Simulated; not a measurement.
LaC3O6H3 (R3m) from a database structure, relaxed with r2SCAN. Space group R3m (No. 160), trigonal; conventional cell a = 10.728 Å, c = 4.171 Å, 10.66 Å³ an atom. La is surrounded by 9 O at 2.51–2.63 Å; H is surrounded by 1 C at 1.10 Å; C is surrounded by 1 H at 1.10 Å and 2 O at 1.25–1.27 Å; O is surrounded by 1 C at 1.25 Å and 1 La at 2.51 Å; O is surrounded by 1 C at 1.27 Å and 2 La at 2.61–2.63 Å.

```yaml
crystal:
  lattice:
    - [5.36382, 3.09680, 1.39043]
    - [-5.36382, 3.09680, 1.39043]
    - [0.00000, -6.19361, 1.39043]
  atoms:
    - { symbol: La, position: [0.00339, 0.00339, 0.00339] }
    - { symbol: H, position: [0.86983, 0.38508, 0.38508] }
    - { symbol: H, position: [0.38508, 0.86983, 0.38508] }
    - { symbol: H, position: [0.38508, 0.38508, 0.86983] }
    - { symbol: C, position: [0.15740, 0.61592, 0.61592] }
    - { symbol: C, position: [0.61592, 0.15740, 0.61592] }
    - { symbol: C, position: [0.61592, 0.61592, 0.15740] }
    - { symbol: O, position: [0.28733, 0.88240, 0.88240] }
    - { symbol: O, position: [0.88240, 0.28733, 0.88240] }
    - { symbol: O, position: [0.88240, 0.88240, 0.28733] }
    - { symbol: O, position: [0.33567, 0.59179, 0.59179] }
    - { symbol: O, position: [0.59179, 0.33567, 0.59179] }
    - { symbol: O, position: [0.59179, 0.59179, 0.33567] }
```

The questions ask for values computed with a PAW code on this geometry. Calculated for a static, non-magnetic cell.

Q: What gap does r2SCAN give, and where are the band edges?

A: The r2SCAN gap is indirect, 4.75 eV (k = (0.130, 0.188, 0.188) to T), below the direct gap of 4.79 eV at T.

Q: Estimate the gap with PBE+SOC on 6×6×6.

A: The PBE+SOC gap is indirect, 4.18 eV (P₂–Γ (0.17 of the way from P₂) to T), below the direct gap of 4.23 eV at T. The gap differs by -0.57 eV from r2SCAN's.

Q: How does the gap change from r2SCAN to HSE06 (4×4×4)?

A: The HSE06 gap is indirect, 6.12 eV (k = (0.130, 0.188, 0.188) to T), below the direct gap of 6.16 eV at T. The gap differs by +1.37 eV from r2SCAN's.

Q: How does the gap change from r2SCAN to PBE0 (4×4×4)?

A: With PBE0 the valence top lies at k = (0.130, 0.188, 0.188) and the conduction bottom at T, 6.89 eV higher; the smallest vertical gap, at T, is 6.94 eV. The gap differs by +2.14 eV from r2SCAN's.

Q: What are ε∞ and the Born charges with r2SCAN?

A: The clamped-ion dielectric constant comes out as 2.93 along x and y, 2.87 along z. Born charges, averaged over directions: La +4.35, H +0.09, C +1.60, O -1.63 to -1.51 e. The program notes that the ground state's band table doesn't vouch for all the bands that the response reads.

Q: What do these levels agree on?

A: Direct and least gap lie within 0.04 eV at some levels, so the kind of gap isn't settled.

Only the levels marked +SOC include spin-orbit coupling.

Where an edge lies off the special points, it is a point of the mesh or the k point where a search put PBE's edge or least direct gap, reused for the other functionals, whose own edges may lie a little apart.

Coordinates of k points refer to the reciprocal vectors of the primitive cell of the runs.

The meshes of the hybrids are coarse, so their gaps aren't converged to the digits shown.

PBE's own run along the path (4.21 eV) came before the search for the edges and missed one, so it isn't listed.

Run times: 8 timed runs behind this (inputs of 13 atoms) needed 3.9 to 48 s of wall time each (median 18 s), on one NVIDIA H100 GPU, with 2 threads of AMD EPYC 7R13 (Zen 3). For example: r2SCAN single point, 3.9 s; PBE band structure, 4 s; r2SCAN relaxation, 15 s; PBE relaxation, 20 s; PBE0 single point, 41 s; HSE06 single point, 48 s. This isn't a like-for-like benchmark. The hosts were shared, and the program was a development build.
